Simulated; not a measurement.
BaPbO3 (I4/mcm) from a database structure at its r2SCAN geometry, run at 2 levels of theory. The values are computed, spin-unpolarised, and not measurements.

The r2SCAN input:
```yaml
crystal:
  lattice:
    - [-3.008216826, 3.008216826, 4.3539259232]
    - [3.008216826, -3.008216826, 4.3539259232]
    - [3.008216826, 3.008216826, -4.3539259232]
  atoms:
    - { symbol: Ba, position: [0.25, 0.75, 0.5] }
    - { symbol: Ba, position: [0.75, 0.25, 0.5] }
    - { symbol: Pb, position: [0.0, 0.0, 0.0] }
    - { symbol: Pb, position: [0.5, 0.5, 0.0] }
    - { symbol: O, position: [0.7020531092, 0.2020531092, 0.9041062183] }
    - { symbol: O, position: [0.2020531092, 0.2979468908, 0.5] }
    - { symbol: O, position: [0.7979468908, 0.7020531092, 0.5] }
    - { symbol: O, position: [0.2979468908, 0.7979468908, 0.0958937817] }
    - { symbol: O, position: [0.75, 0.75, 0.0] }
    - { symbol: O, position: [0.25, 0.25, 0.0] }
kpoints:
  mp_grid: { grid: [6, 6, 6] }
  band_path:
    path:
      - [0.0, 0.0, 0.0]
      - [0.0, 0.0, 0.5]
      - [0.25, 0.25, 0.25]
      - [0.0, 0.5, 0.0]
      - [0.5, 0.5, -0.5]
      - [0.3693427962, 0.6306572038, -0.3693427962]
      - [-0.3693427962, 0.3693427962, 0.3693427962]
      - [-0.2386855925, 0.2386855925, 0.5]
      - [0.5, 0.5, -0.2386855925]
    npoints: 1
hamiltonian:
  xc: r2scan
scf:
  occupations: { method: fermi_dirac, width: 0.02 }
  n_extra_bands: 6
output:
  forces: true
  stress: true
  eigenvalues: true
```

Main results, then, where recorded, the levels near the gap in eV from the Fermi energy (columns number the bands from 0), one row a point of the path (Γ, X, P, N, M, S, S₀, R, G):
```
Crystal: 10 atoms, lattice volume = 157.601 Å³
Symmetry: 16 space group operations
Space group: I4/mcm (ITA 140)
```
```
Basis set: ecut = 500 eV, 3935 PW (Γ)
k-points: 30 of 216
SCF 1 converged in 8 iterations: F = -39185.667305 eV  dr2 = 4.35e-8
Free energy (F): -39185.667305 eV
Internal energy: -39185.667196 eV  (E = F + TS)
E sigma→0 (E₀):  -39185.667250 eV
Entropy (-TS):   -0.000108 eV (-0.011 meV/atom)
Fermi energy:    8.818338 eV
--- Forces (eV/Å), atoms counted from 1 ---
  atom   1  Ba      0.00000      0.00000      0.00000
  atom   2  Ba      0.00000      0.00000      0.00000
  atom   3  Pb      0.00000      0.00000      0.00000
  atom   4  Pb      0.00000      0.00000      0.00000
  atom   5  O       0.00045      0.00045      0.00000
  atom   6  O     -0.00045      0.00045      0.00000
  atom   7  O       0.00045    -0.00045      0.00000
  atom   8  O     -0.00045    -0.00045      0.00000
  atom   9  O       0.00000      0.00000      0.00000
  atom  10  O       0.00000      0.00000      0.00000
--- Stress (GPa, compression-positive) ---
        0.010394       0.000000       0.000000
        0.000000       0.010394       0.000000
        0.000000       0.000000       0.002447
  P = ⅓ Tr σ = 0.0077 GPa (0.077 kbar)
```
```tsv
band_39	band_40	band_41	band_42	band_43	band_44
-0.316	-0.225	-0.071	0.055	5.210	5.469
-0.817	-0.275	-0.118	3.200	5.201	6.872
-0.712	-0.558	-0.558	3.832	3.832	7.204
-0.618	-0.489	-0.489	2.932	2.932	6.879
-0.800	-0.217	-0.177	3.497	5.110	6.446
-0.684	-0.581	-0.264	3.765	4.004	6.751
-0.684	-0.581	-0.264	3.765	4.004	6.751
-0.751	-0.525	-0.467	3.774	4.079	6.928
-0.751	-0.525	-0.467	3.774	4.079	6.928
```

With r2SCAN the gap is 0.13 eV and direct, at Γ.

Question: In the first input these blocks are replaced (the band path and keys that only write files left aside):
```yaml
kpoints:
  mp_grid: { grid: [4, 4, 4] }
hamiltonian:
  xc: hse06
```
What comes out?

Answer:
```
Basis set: ecut = 420 eV, 3071 PW (Γ)
k-points: 13 of 64
SCF 1 converged in 8 iterations: F = -39118.386862 eV  dr2 = 7.42e-10
Exchange kernel: α = 0.2500, screened, ω = 0.2079 Å⁻¹, Wigner–Seitz truncation, v(0) = 1046.6760 eV·Å³, q-mesh 4×4×4
SCF 2 stopped early in 8 iterations: F = -39133.626005 eV  dr2 = 1.64e-6
hybrid outer 1: dexx = +5.263e-2 eV, tail = 8.70e-5 eV
SCF 3 converged in 6 iterations: F = -39133.625457 eV  dr2 = 1.72e-10
hybrid outer 2: dexx = +1.030e-6 eV, tail = 1.96e-8 eV, Δε = 2.79e-3 eV, ΔF = 1.67e-3 eV/Å
Free energy (F): -39133.625457 eV
Fermi energy:    8.417364 eV
--- Forces (eV/Å), atoms counted from 1 ---
  atom   1  Ba      0.00000      0.00000      0.00000
  atom   2  Ba      0.00000      0.00000      0.00000
  atom   3  Pb      0.00000      0.00000      0.00000
  atom   4  Pb      0.00000      0.00000      0.00000
  atom   5  O       0.02000      0.02000      0.00000
  atom   6  O     -0.02000      0.02000      0.00000
  atom   7  O       0.02000    -0.02000      0.00000
  atom   8  O     -0.02000    -0.02000      0.00000
  atom   9  O       0.00000      0.00000      0.00000
  atom  10  O       0.00000      0.00000      0.00000
--- Stress (GPa, compression-positive) ---
       -1.793771       0.000000       0.000000
        0.000000      -1.793771       0.000000
        0.000000       0.000000      -2.010157
  P = ⅓ Tr σ = -1.8659 GPa (-18.659 kbar)
```
```tsv
band_39	band_40	band_41	band_42	band_43	band_44
-0.744	-0.329	-0.176	0.166	5.860	6.005
-1.227	-0.696	-0.222	3.890	6.128	7.534
-0.991	-0.980	-0.980	4.590	4.590	7.901
-0.954	-0.837	-0.837	3.593	3.593	7.559
-1.210	-0.516	-0.315	4.204	6.034	7.139
-1.141	-0.824	-0.539	4.504	4.778	7.459
-1.141	-0.824	-0.539	4.504	4.778	7.459
-1.010	-0.963	-0.773	4.530	4.853	7.628
-1.010	-0.963	-0.773	4.530	4.853	7.628
```
The HSE06 gap is direct at Γ: 0.34 eV. The mean pressure is -1.9 GPa (compression positive), so HSE06 would shrink the cell's volume. (The program warns that its thresholds are loose for a hybrid's stress.)

Small level splittings and stresses of the hybrids carry the error of their coarser meshes.

Totals of different functionals can't be compared.

Spin-orbit coupling is left out; in compounds of Pb, Bi, Tl or Hg it can lower a gap by up to about 1 eV, split its edges or invert the bands.

Timing: 5 timed runs behind this (inputs of 10 atoms) took 10 s to 3.1 min of wall time each (median 30 s), on 4 threads of Arm Neoverse V1. Among them: r2SCAN single point, 13 s; r2SCAN relaxation, 57 s; HSE06 single point, 3.1 min. Launch command: `dft run input.yaml --threads 4 --pin off --max-ram 6451MiB --backend cpu --events-out ev --progress --plain --runs-dir out`. The times give a sense of scale, and aren't a controlled comparison. The hosts were shared with other jobs. The program was a development build.
